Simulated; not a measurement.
# YRh (Pm-3m)

These are results of DFT PBE, scalar-relativistic, plane waves, PAW, not measurements.

Cutoff 420 eV; k points 12×12×12 on the computed 2-atom cell (Γ-centred); Gaussian smearing, width 0.10 eV; no spin polarisation.

The structure is relaxed at this level of theory with its symmetry kept. Whether it is the stable form of this composition wasn't checked.

Space group Pm-3m (No. 221). a = 3.434 Å, b = 3.434 Å, c = 3.434 Å, α = 90.00°, β = 90.00°, γ = 90.00°
```
atom site symmetry x y z
   Y    1b m-3m  0.5000  0.5000  0.5000
  Rh    1a m-3m  0.0000  0.0000  0.0000
```

| Quantity | Value |
| --- | --- |
| Space group | Pm-3m (No. 221) |
| Volume per atom | 136.6 bohr³ |
| Formation energy from the elements' standard states (uncorrected) | -0.829 eV/atom |
| Kohn–Sham band gap | none (metal) |
| Density of states at the Fermi level | 0.88 states/eV per cell |
| Löwdin character within 0.5 eV of the Fermi level | Rh 4d 43 %, Y 4d 37 %, Rh 5s 10 %, unprojected 4 % |
| Bader charges (e) | Y (1 in the cell) 1.51, Rh (1 in the cell) -1.51 |

Cost: 3 timed runs behind this took 2.7 to 20 s of wall time each, on 1 to 4 threads (processor not recorded). Among them: PBE single point, 20 s on one thread. Launch command of the longest: `dft run input.yaml --threads 1 --pin off --max-ram 2560MiB --backend cpu --events-out ev --progress --plain --runs-dir out`. The program was a development build.
